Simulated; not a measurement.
# MnHg: do energies and stresses tell the same story?

The calculation used an electronic-structure code, DFT PBE, scalar-relativistic, plane waves, PAW.

Settings: cutoff 420 eV, Γ-centred mesh 12×12×12 on the computed 2-atom cell, Gaussian smearing of 0.10 eV; collinear spin from starting moments 4.3 0 μB.

Relaxed cell: Pm-3m, a = 3.324 Å, b = 3.324 Å, c = 3.324 Å, α = 90.00°, β = 90.00°, γ = 90.00°, 2 atoms in the primitive cell. Whether it is the stable form of this composition wasn't checked.

Energies at zero smearing and pressures from the stress tensor, at volumes with shape and atoms relaxed:
| V (Å³/atom) | E − E(first) (meV/atom) | P (GPa) |
| --- | --- | --- |
| 17.264 | 0.00 | 4.76 |
| 17.815 | -12.63 | 2.43 |
| 18.366 | -17.37 | 0.00 |
| 18.917 | -13.65 | -2.11 |
| 19.468 | -3.48 | -3.79 |

Problem. Check P = −dE/dV between neighbouring volumes, and get the bulk modulus from the pressures alone.

Solution. With 1 eV/Å³ = 160.2 GPa:
```json
{"middle V (Å³/atom)": "17.539", "−ΔE/ΔV (GPa)": "3.674", "mean P (GPa)": "3.596"}
{"middle V (Å³/atom)": "18.090", "−ΔE/ΔV (GPa)": "1.376", "mean P (GPa)": "1.216"}
{"middle V (Å³/atom)": "18.641", "−ΔE/ΔV (GPa)": "-1.079", "mean P (GPa)": "-1.055"}
{"middle V (Å³/atom)": "19.192", "−ΔE/ΔV (GPa)": "-2.959", "mean P (GPa)": "-2.948"}
```

The two differ by 0.16 GPa at most. The mean of two end pressures misses the average over a step by about ΔV² P″/12, up to 0.04 GPa here; with that taken off 0.17 GPa remains. The stress is the derivative of the free energy, not of the energy at zero smearing, and with free energies 0.07 GPa remains. The largest site moment goes from 3.73 to 4.01 μB along the series, which bends P(V). Around V = 18.366 Å³/atom, the two neighbours give B = −V ΔP/ΔV = 18.366 × 4.54 / 1.102 = 75.7 GPa, against B0 = 74.5 GPa from the Birch–Murnaghan fit of the energies.

Spin-orbit coupling is left out, which matters for the bands of heavy elements. Only parallel moments were tried here.

Only this magnetic start was tried.

Timing: 6 of the runs behind this (inputs of 2 atoms) took 39 s to 1.7 min of wall time each (median 41 s), on one thread of Arm Neoverse V2 or Intel Xeon Platinum 8488C (Sapphire Rapids). Among them: PBE fixed-volume relaxation (4 runs), 39 to 42 s each; PBE cell relaxation, 1.7 min. Launch command: `dft run input.yaml --threads 1 --pin off --max-ram 2560MiB --backend cpu --events-out ev --progress --plain --runs-dir out`. Each time covers all that its run computed. The hosts were shared with other jobs. The program was a development build.
